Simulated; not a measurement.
Relax this structure to zero stress and force, keeping its symmetry:

```xyz
4
Lattice="3.8408 0.0000 0.0000 0.0000 3.8408 0.0000 0.0000 0.0000 3.2247" Properties=species:S:1:pos:R:3 pbc="T T T"
Ca    1.9204    1.9204    1.6124
Fe    0.0000    0.0000    0.0000
O     1.9204    0.0000    0.0000
O     0.0000    1.9204    0.0000
```

These are results of DFT PBE+D3(BJ), scalar-relativistic, plane waves, PAW, not measurements.

Cutoff 420 eV; k points 12×12×12 on the computed 4-atom cell (Γ-centred); Gaussian smearing, width 0.10 eV; collinear spin from starting moments 0 2.82 0.14 0.14 μB.

What does it relax to?

The volume goes down by 0.36 Å³/atom to 11.53 Å³/atom, and the energy falls by 3.8 meV/atom. The cell ends with a moment of 2.93 μB (only this magnetic start was tried). Final structure:
```
CELL_PARAMETERS angstrom
3.81437 0.00000 0.00000
0.00000 3.81437 0.00000
0.00000 0.00000 3.17013
ATOMIC_POSITIONS crystal
Ca 0.50000 0.50000 0.50000
Fe 0.00000 0.00000 0.00000
O 0.50000 0.00000 0.00000
O 0.00000 0.50000 0.00000
```

The cell holds one magnetic atom, so it can only be ferromagnetic; an antiferromagnetic order may lie lower.

Cost: 1 run of about 4 core-minutes, on Arm Neoverse V1 (shared hosts).